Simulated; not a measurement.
# Calculated with an electronic-structure code: MgI₂, vacancy hop by nudged elastic band

The input file (plane waves):

```yaml
crystal:
  lattice:
    - [8.35429239, 2.2e-07, 0.0]
    - [-4.177146, 7.23502955, 0.0]
    - [0.0, 0.0, 13.801468]
  atoms:
    - { symbol: Mg, position: [-0.00270536, 0.00022667, -0.00130301] }
    - { symbol: I, position: [0.16766762, 0.33161427, 0.3800033] }
    - { symbol: Mg, position: [-0.00103676, 0.00071192, 0.49715959] }
    - { symbol: I, position: [0.167069, 0.333946, 0.87637046] }
    - { symbol: I, position: [0.3299473, 0.16483606, 0.62304803] }
    - { symbol: Mg, position: [-0.00563564, 0.49714965, -0.00124702] }
    - { symbol: I, position: [0.17254635, 0.83541031, 0.37743287] }
    - { symbol: I, position: [0.32886693, 0.66484374, 0.12162994] }
    - { symbol: Mg, position: [0.00096165, 0.49774541, 0.50090319] }
    - { symbol: I, position: [0.16478279, 0.83349583, 0.87952525] }
    - { symbol: I, position: [0.3335191, 0.67024928, 0.62175348] }
    - { symbol: Mg, position: [0.50170597, -0.0004042, 0.00216114] }
    - { symbol: I, position: [0.66255137, 0.33341109, 0.37838332] }
    - { symbol: I, position: [0.83297775, 0.16547891, 0.1226995] }
    - { symbol: Mg, position: [0.49878608, -0.00133442, 0.50259068] }
    - { symbol: I, position: [0.6637228, 0.33368635, 0.8809452] }
    - { symbol: I, position: [0.83565735, 0.16632727, 0.62322491] }
    - { symbol: Mg, position: [0.50052731, 0.50268125, 0.00086309] }
    - { symbol: I, position: [0.66622936, 0.83480566, 0.37912599] }
    - { symbol: I, position: [0.8300315, 0.66719526, 0.11987804] }
    - { symbol: Mg, position: [0.49892811, 0.49784391, 0.5001549] }
    - { symbol: I, position: [0.66947893, 0.83909082, 0.87827714] }
    - { symbol: I, position: [0.82990178, 0.66252878, 0.62105248] }
kpoints:
  mp_grid: { grid: [2, 2, 1] }
magnetization:
  spin_polarized: false
scf:
  occupations: { method: fermi_dirac, width: 0.05 }
hamiltonian:
  pseudopotentials: { kind: paw }
  xc: pbe
basis:
  ecutwfc: 420
neb:
  images: 3
  relax_end_points: true
  climbing: true
  f_tol: 0.05
  max_iterations: 40
  order_check: false
  final_atoms:
    - { symbol: Mg, position: [-0.00270536, 0.00022667, -0.00130301] }
    - { symbol: I, position: [0.16766762, 0.33161427, 0.3800033] }
    - { symbol: Mg, position: [-0.00103676, 0.00071192, 0.49715959] }
    - { symbol: I, position: [0.167069, 0.333946, 0.87637046] }
    - { symbol: I, position: [0.3299473, 0.16483606, 0.62304803] }
    - { symbol: Mg, position: [-0.00563564, 0.49714965, -0.00124702] }
    - { symbol: I, position: [0.17254635, 0.83541031, 0.37743287] }
    - { symbol: I, position: [0.32886693, 0.66484374, 0.12162994] }
    - { symbol: Mg, position: [0.00096165, 0.49774541, 0.50090319] }
    - { symbol: I, position: [0.16478279, 0.83349583, 0.87952525] }
    - { symbol: I, position: [0.3335191, 0.67024928, 0.62175348] }
    - { symbol: Mg, position: [0.50170597, -0.0004042, 0.00216114] }
    - { symbol: I, position: [0.66255137, 0.33341109, 0.37838332] }
    - { symbol: I, position: [1.33087735, 0.16984678, 0.11688082] }
    - { symbol: Mg, position: [0.49878608, -0.00133442, 0.50259068] }
    - { symbol: I, position: [0.6637228, 0.33368635, 0.8809452] }
    - { symbol: I, position: [0.83565735, 0.16632727, 0.62322491] }
    - { symbol: Mg, position: [0.50052731, 0.50268125, 0.00086309] }
    - { symbol: I, position: [0.66622936, 0.83480566, 0.37912599] }
    - { symbol: I, position: [0.8300315, 0.66719526, 0.11987804] }
    - { symbol: Mg, position: [0.49892811, 0.49784391, 0.5001549] }
    - { symbol: I, position: [0.66947893, 0.83909082, 0.87827714] }
    - { symbol: I, position: [0.82990178, 0.66252878, 0.62105248] }
```

Launch command:

```bash
dft run input.yaml --threads 4 --pin off --max-ram 8192MiB --backend cpu --events-out ev --progress --plain --runs-dir out
```

Origin of the cell: a database entry, scaled a little.

The cell is 2×2×2 cells of MgI2 with one I taken out; atom 14 (I) hops into the empty site, 4.14 Å away before the end points are relaxed. All atoms were shaken by about 0.02 Å first.

Output (shortened):

```
SCF iter   1: F=—  HF=-128106.166773 eV  Δρ=1.75e-3  dr2=1.97e-1  defer=33
SCF iter   2: F=—  HF=-128106.136116 eV  Δρ=1.74e-3  dr2=1.45e-1  defer=92
SCF iter   3: F=—  HF=-128106.128544 eV  Δρ=1.61e-3  dr2=1.10e-1  defer=92
[… 11 lines left out …]
SCF iter  15: F=—  HF=-128106.102739 eV  Δρ=2.67e-6  dr2=1.95e-7  defer=92
SCF iter  16: F=—  HF=-128106.102739 eV  Δρ=1.83e-6  dr2=1.13e-7
SCF iter  17: F=-128106.102739 eV  HF=-128106.102739 eV  Δρ=1.18e-6  dr2=4.89e-8
NEB iter   1: max|band force component| = 8.974e0 eV/Å  barrier→ = 3.3130 eV  barrier← = 3.3130 eV  Δτ_max = 0.2000 Å  (89 SCF iters)
NEB iter   2: max|band force component| = 3.933e0 eV/Å  barrier→ = 1.6453 eV  barrier← = 1.6453 eV  Δτ_max = 0.1985 Å  (43 SCF iters)
NEB iter   3: max|band force component| = 1.432e0 eV/Å  barrier→ = 1.1088 eV  barrier← = 1.1088 eV  Δτ_max = 0.1984 Å  (48 SCF iters)
NEB iter   4: max|band force component| = 4.545e-1 eV/Å  barrier→ = 0.9121 eV  barrier← = 0.9121 eV  CI = image 2  Δτ_max = 0.1229 Å  (48 SCF iters)
NEB iter   5: max|band force component| = 1.384e-1 eV/Å  barrier→ = 0.8576 eV  barrier← = 0.8576 eV  CI = image 2  Δτ_max = 0.0731 Å  (41 SCF iters)
NEB iter   6: max|band force component| = 6.388e-2 eV/Å  barrier→ = 0.8440 eV  barrier← = 0.8440 eV  CI = image 2  Δτ_max = 0.0679 Å  (37 SCF iters)
NEB iter   7: max|band force component| = 7.697e-2 eV/Å  barrier→ = 0.8374 eV  barrier← = 0.8374 eV  CI = image 2  Δτ_max = 0.0243 Å  (37 SCF iters)
NEB iter   8: max|band force component| = 2.501e-2 eV/Å  barrier→ = 0.8350 eV  barrier← = 0.8350 eV  CI = image 2  Δτ_max = 0.0000 Å  (31 SCF iters)
--- NEB band (5 images, 8 band iterations, 374 SCF iterations, 93 more in tests of the images' electronic states and relaxations of end points) ---
  forward barrier  = 0.835035 eV
  backward barrier = 0.835039 eV
  lagrangian_above_aufbau_ev (what the smearing adds, to first order; not taken off the barriers): saddle image -0.014112 eV, end points -0.047341 and -0.047403 eV
  climbing image's point = of an order that was not read
  energies are F+E_penalty+E_count in eV, relative to image 0
  image     s (Å)  Δ vs image 0  max|band force component| (eV/Å)
      0    0.0000      0.000000                                 —
      1    1.2532      0.319891                          2.497e-2
  *   2    2.5064      0.835035                          2.088e-2
      3    3.7594      0.319870                          2.501e-2
      4    5.0125     -0.000004                                 —
```

The converged band:

```csv
image,path over all atoms (Å),ΔF (eV),I x,y,z (Å)
0,0.00,0.000,6.26,1.21,1.70
1,1.25,0.320,7.16,1.10,1.79
2,2.51,0.835,8.35,1.02,1.94
3,3.76,0.320,9.53,1.10,1.79
4,5.01,0.000,10.43,1.21,1.70
```

Highest image (2), forces in eV/Å:

```xyz
23
Lattice="8.354 0.000 0.000 -4.177 7.235 0.000 0.000 0.000 13.801" Properties=species:S:1:pos:R:3:forces:R:3 pbc="T T T" image=2
Mg   -0.008   -0.460   -0.226    0.000   -0.011   -0.017
I    -0.008    2.606    5.330    0.000   -0.009   -0.009
Mg   -0.008    0.143    6.905    0.000    0.010   -0.005
I    -0.008    2.287   12.055    0.000   -0.013   -0.017
I     2.082    1.340    8.576    0.003   -0.008    0.003
Mg   -2.010    3.483   -0.092   -0.002    0.000    0.004
I    -2.105    6.169    5.234    0.000    0.004   -0.001
I    -0.008    4.775    1.652    0.000    0.021   -0.001
Mg   -2.108    3.774    6.936   -0.003    0.005    0.003
I    -2.008    5.942   12.123   -0.007    0.000    0.018
I    -0.008    4.992    8.598    0.000   -0.008    0.000
Mg    4.169    0.095    0.177    0.000   -0.004   -0.009
I     4.169    2.533    5.265    0.000    0.002   -0.006
I     8.347    1.025    1.942    0.000    0.008    0.007
Mg    4.169    0.128    6.901    0.000    0.007    0.002
I     4.170    2.381   12.018    0.000   -0.008    0.008
I     6.257    1.340    8.576   -0.003   -0.008    0.003
Mg    1.994    3.482   -0.091    0.002    0.000    0.004
I     2.089    6.169    5.234    0.001    0.004   -0.001
I     4.169    4.251    1.615    0.000    0.013   -0.003
Mg    2.092    3.775    6.936    0.003    0.005    0.003
I     1.992    5.942   12.124    0.007    0.000    0.018
I     4.169    4.974    8.592    0.000   -0.009   -0.002
```

Barrier of this path: 0.84 eV forwards, 0.84 eV backwards, after 8 band iterations.

Caveats: no moments, though an odd count or open d shells may carry them; no spin-orbit coupling, though heavy elements are present; the k mesh is coarse if the cell is a metal; a small cell with a neutral vacancy and no spin, whose shape can make like sites unlike; the cell is held at a rescaled volume, and strain moves barriers; the hop was drawn among near neighbours and need not be the easiest path; few images and a loose tolerance, and neither the top nor the ends were tested for their order.

Time: 12 min on 4 threads of Arm Neoverse V2, on a shared host, peak memory 4.4 GiB, from the program's own first density.
